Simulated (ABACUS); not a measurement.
The system is SiO2.

```
Si O
1.0
     3.97557    2.29530    2.61654
    -3.97557    2.29530    2.61654
     0.00000   -4.59060    2.61654
Si O
3 6
Direct
  0.28433 0.50000 0.71567
  0.50000 0.71567 0.28433
  0.71567 0.28433 0.50000
  0.33352 0.66648 0.00000
  0.66648 0.00000 0.33352
  0.00000 0.33352 0.66648
  0.69051 0.50000 0.30949
  0.50000 0.30949 0.69051
  0.30949 0.69051 0.50000
```

The cell comes from a database or a generator and needn't be the stable form of this composition.

```yaml
Program: ABACUS 3.10.1
Task: relaxation of cell and atoms
Functional: PBE
Dispersion: D3
Potentials_or_basis: PseudoDojo NC SR 0.4.1 PBE standard
Cutoff: 1361 eV
Density_cutoff: 5442 eV
Basis: DZP LCAO (the cutoffs set its grid)
k_mesh: 4 × 4 × 4
Occupations: fermi-dirac, width 0.05 eV
Spin: no spin polarisation
```

At the start: pressure 6.5 GPa; volume 15.92 Å³/atom.

**Question.** How do energy, volume and symmetry change on relaxing?

**Answer.** Over 51 steps the energy falls by 23.0 meV/atom and the volume is 15.97 Å³/atom (+0.3 %); space group R32 (No. 155, to 0.05 Å).

The path:
| step | energy change (eV) | largest force (eV/Å) | pressure (GPa) | volume (Å³) |
| --- | --- | --- | --- | --- |
| 1 | 0.0000 | 1.0684 | 6.47 | 143.26 |
| 3 | -0.1691 | 0.1831 | -0.69 | 148.89 |
| 5 | -0.1786 | 0.2108 | -0.60 | 148.06 |
| 7 | -0.1849 | 0.1623 | -0.28 | 147.22 |
| 9 | -0.1910 | 0.1696 | 0.13 | 146.05 |
| 11 | -0.2000 | 0.0602 | -0.08 | 145.51 |
| 13 | -0.2013 | 0.0558 | -0.18 | 145.59 |
| 15 | -0.2022 | 0.1100 | 0.02 | 145.21 |
| 17 | -0.2048 | 0.0645 | -0.04 | 144.75 |
| 19 | -0.2056 | 0.0362 | -0.24 | 144.70 |
| 21 | -0.2059 | 0.0280 | -0.26 | 144.59 |
| 23 | -0.2062 | 0.0252 | -0.13 | 144.42 |
| 25 | -0.2063 | 0.0326 | -0.06 | 144.33 |
| 27 | -0.2065 | 0.0295 | -0.03 | 144.23 |
| 29 | -0.2067 | 0.0285 | -0.04 | 144.15 |
| 31 | -0.2068 | 0.0224 | -0.03 | 144.10 |
| 33 | -0.2069 | 0.0201 | -0.03 | 144.04 |
| 35 | -0.2070 | 0.0221 | -0.04 | 144.01 |
| 37 | -0.2070 | 0.0194 | -0.03 | 144.00 |
| 39 | -0.2070 | 0.0178 | -0.03 | 143.98 |
| 41 | -0.2071 | 0.0165 | -0.03 | 143.95 |
| 43 | -0.2071 | 0.0151 | -0.02 | 143.91 |
| 45 | -0.2072 | 0.0137 | -0.02 | 143.86 |
| 47 | -0.2072 | 0.0150 | -0.02 | 143.80 |
| 49 | -0.2073 | 0.0111 | -0.02 | 143.78 |
| 51 | -0.2073 | 0.0094 | -0.02 | 143.76 |

Final structure:
```xyz
9
Lattice="3.9585 2.2854 2.6484 -3.9585 2.2854 2.6484 0.0000 -4.5708 2.6484" Properties=species:S:1:pos:R:3 pbc="T T T"
Si   -0.8609   -1.4912    3.9726
Si   -0.8609    1.4912    3.9726
Si    1.7219    0.0000    3.9726
O    -1.4048    2.2854    2.6484
O     2.6816    0.0739    2.6484
O    -1.2768   -2.3593    2.6484
O     0.7843    1.3585    3.9726
O     0.7843   -1.3585    3.9726
O    -1.5686    0.0000    3.9726
```

Caveat: the atomic orbitals were generated for these runs and aren't a published set; the basis of atomic orbitals isn't converged, which shifts pressures, moduli and gaps.

Time and hardware: the PBE+D3 cell relaxation behind this (9 atoms in its input) took 3.4 min on 4 MPI ranks of Intel Xeon 6975P-C (Granite Rapids). Command: `OMP_NUM_THREADS=1 mpirun -np 4 abacus > log`. The host was shared with other jobs.
